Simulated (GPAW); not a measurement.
Crystal: SiC.

```
Si C
1.0
     3.07569    0.00000    0.00000
    -1.53785    2.66363    0.00000
     0.00000    0.00000   10.07065
Si C
4 4
Direct
  0.00000 0.00000 0.18789
  0.00000 0.00000 0.68789
  0.33333 0.66667 0.43784
  0.66667 0.33333 0.93784
  0.00000 0.00000 0.00046
  0.00000 0.00000 0.50046
  0.33333 0.66667 0.24980
  0.66667 0.33333 0.74980
```

The cell is a database's computed one.

```yaml
Program: GPAW 26.7.0
Task: relaxation of cell and atoms
Functional: RPBE
Potentials_or_basis: the program's PAW data sets (release 1.2.1) made for this functional
Cutoff: 800 eV
Basis: pw
k_mesh: 6 × 6 × 2
Occupations: fermi-dirac, width 0.05 eV
Spin: no spin polarisation
```

At the start: pressure 8.5 GPa; volume 10.31 Å³/atom.

Task: Where does the relaxation end?

Result: Over 4 steps the energy falls by 11.0 meV/atom and the volume is 10.72 Å³/atom (+3.9 %); space group P6_3mc (No. 186, to 0.05 Å).

The path:
| step | energy change (eV) | largest force (eV/Å) | pressure (GPa) | volume (Å³) |
| --- | --- | --- | --- | --- |
| 1 | 0.0000 | 0.0060 | 8.51 | 82.50 |
| 2 | -0.0128 | 0.0026 | 7.82 | 82.75 |
| 3 | -0.0874 | 0.0209 | 0.27 | 85.61 |
| 4 | -0.0876 | 0.0104 | 0.01 | 85.72 |

Final structure:
```yaml
crystal:
  lattice:
    - [3.11566, 0.00000, 0.00000]
    - [-1.55783, 2.69824, 0.00000]
    - [0.00000, 0.00000, 10.19675]
  atoms:
    - { symbol: Si, position: [0.00000, 0.00000, 0.18793] }
    - { symbol: Si, position: [0.00000, 0.00000, 0.68793] }
    - { symbol: Si, position: [0.33333, 0.66667, 0.43784] }
    - { symbol: Si, position: [0.66667, 0.33333, 0.93784] }
    - { symbol: C, position: [0.00000, 0.00000, 0.00042] }
    - { symbol: C, position: [0.00000, 0.00000, 0.50042] }
    - { symbol: C, position: [0.33333, 0.66667, 0.24981] }
    - { symbol: C, position: [0.66667, 0.33333, 0.74981] }
```

Caveat: the k mesh is coarse; the real-space grid changes only in steps as the cell moves.

The RPBE cell relaxation behind this (8 atoms in its input) took 2 min of wall time on one thread of Intel Xeon Platinum 8488C (Sapphire Rapids). The host was shared, so the time is rough.
